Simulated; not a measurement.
Bands of LiC

```yaml
crystal:
  lattice:
    - [-1.79576, 2.40099, 2.66538]
    - [1.79576, -2.40099, 2.66538]
    - [1.79576, 2.40099, -2.66538]
  atoms:
    - { symbol: Li, position: [0.73931, 0.23931, 0.50000] }
    - { symbol: Li, position: [0.26069, 0.76069, 0.50000] }
    - { symbol: C, position: [0.86974, 0.00000, 0.86974] }
    - { symbol: C, position: [0.13026, 0.00000, 0.13026] }
```

Atom numbers follow the list: Li1, Li2, C3, C4.

The cell is the one relaxed in the Materials Project (mp-1378), not relaxed further here; entries there can be hypothetical.

Computed with DFT, r2SCAN, all-electron LAPW, scalar-relativistic.

The runs use a Γ-centred 10×10×10 k mesh, Fermi–Dirac smearing of 0.02 eV, basis error target 1 meV/atom, no spin polarisation.

Points in fractions of the reciprocal vectors of this cell: Γ (0, 0, 0), X (0.5, 0.5, -0.5), F2 (0.363, 0.637, -0.363), Σ0 (-0.363, 0.363, 0.363), Y0 (0.453, -0.453, 0.453), U0 (0.547, 0.453, -0.453). The path joins them by straight lines in the order Γ–X–F2–Σ0–Γ–Y0–U0–X–Γ; legs that retrace an earlier one aren't tabulated. Energies are in eV from the top of the valence band.

(1) Metal or insulator at this level of theory?

(2) Tabulate bands 6 to 11, counted from the lowest band of the run, along the path.

## Answers

(1) An insulator or semiconductor: gap 3.72 eV.

(2) 
```
k (1/Å)  point  band 6  band 7  band 8  band 9  band 10  band 11
   0.00      Γ   -2.43   -1.90   -0.32   -0.21     3.72     7.01
   0.29          -2.80   -2.07   -0.35   -0.23     4.36     7.18
   0.59          -3.50   -2.29   -0.68   -0.25     5.83     7.62
   0.88          -4.05   -2.27   -0.99   -0.60     7.48     8.13
   1.18      X   -4.25   -2.15   -1.11   -0.88     7.85     8.37
   1.30          -4.22   -2.13   -1.21   -0.83     7.89     8.20
   1.42          -4.13   -2.09   -1.44   -0.77     7.77     7.93
   1.54          -3.99   -2.01   -1.72   -0.73     7.22     7.85
   1.66     F2   -3.80   -2.00   -1.90   -0.69     6.65     7.46
   2.01          -3.31   -2.58   -1.36   -0.64     4.86     7.67
   2.37          -2.98   -2.81   -0.86   -0.84     3.91     7.96
   2.72          -3.31   -2.58   -1.36   -0.64     4.86     7.67
   3.08     Σ0   -3.80   -2.00   -1.90   -0.69     6.65     7.46
   3.40          -3.18   -2.42   -1.49   -0.70     5.49     6.15
   3.71          -2.66   -2.23   -0.97   -0.80     4.89     5.33
   4.03          -2.46   -1.92   -0.56   -0.51     4.03     6.22
   4.35      Γ   -2.43   -1.90   -0.32   -0.21     3.72     7.01
   4.65          -3.33   -0.93   -0.71   -0.29     4.40     6.87
   4.94          -4.06   -1.38   -0.55   -0.18     5.85     6.92
   5.24          -4.33   -1.88   -0.87   -0.31     7.33     7.51
   5.53     Y0   -4.27   -2.13   -1.08   -0.81     7.84     8.26
   5.93          -4.30   -1.77   -0.82   -0.31     6.87     7.36
   6.33          -4.36   -0.94   -0.59   -0.46     6.01     6.69
   6.72          -4.30   -1.77   -0.82   -0.31     6.87     7.36
   7.12     U0   -4.27   -2.13   -1.08   -0.81     7.84     8.26
   7.15          -4.26   -2.14   -1.09   -0.84     7.85     8.31
   7.18          -4.26   -2.14   -1.10   -0.86     7.85     8.34
   7.21          -4.25   -2.15   -1.11   -0.87     7.85     8.36
   7.24      X   -4.25   -2.15   -1.11   -0.88     7.85     8.37
```

Run time: the run behind this (4 atoms in its input) took 1.7 min of wall time on one thread (processor not recorded). The program was a development build.
